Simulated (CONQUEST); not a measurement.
**AgI: equation of state with PBEsol**

Crystal: AgI.

```xyz
4
Lattice="4.3621 0.0000 0.0000 0.0000 4.3621 0.0000 0.0000 0.0000 6.1690" Properties=species:S:1:pos:R:3 pbc="T T T"
I     0.0000    0.0000    3.0845
I     2.1811    2.1811    0.0000
Ag    0.0000    0.0000    0.0000
Ag    2.1811    2.1811    3.0845
```


```
Program             : CONQUEST 1.3
Task                : equation of state
Functional          : PBEsol
Potentials or basis : PseudoDojo NC PBEsol, DZP, grid of 48 × 48 × 60 points
k mesh              : 6 × 6 × 5
Occupations         : fermi-dirac, width 0.05 eV
Spin                : no spin polarisation
```

* Equilibrium volume: 27.09 Å³/atom (rough: see the caveat)
* Bulk modulus: 30 GPa (rough)

Energy against volume, from the lowest point:
```csv
volume (Å³/atom),energy (meV/atom)
27.586,0.00
28.173,3.07
28.759,8.64
29.346,16.29
29.933,25.72
30.520,37.82
31.107,51.30
```

All runs of the series together: 4.5 min on 1 thread of Intel(R) Xeon(R) Platinum 8488C (Sapphire Rapids) (shared host).

Caveat: the minimum lies near or beyond the end of the volumes run; the points scatter about the fit; the fit is doubtful: noisy points or a state that changes with volume; the DZP basis gives volumes some 2 % larger than converged bases do, and moduli off by several per cent; the basis of atomic orbitals isn't converged, which shifts pressures, moduli and gaps. Spin-orbit coupling is left out, which matters for the levels of I.
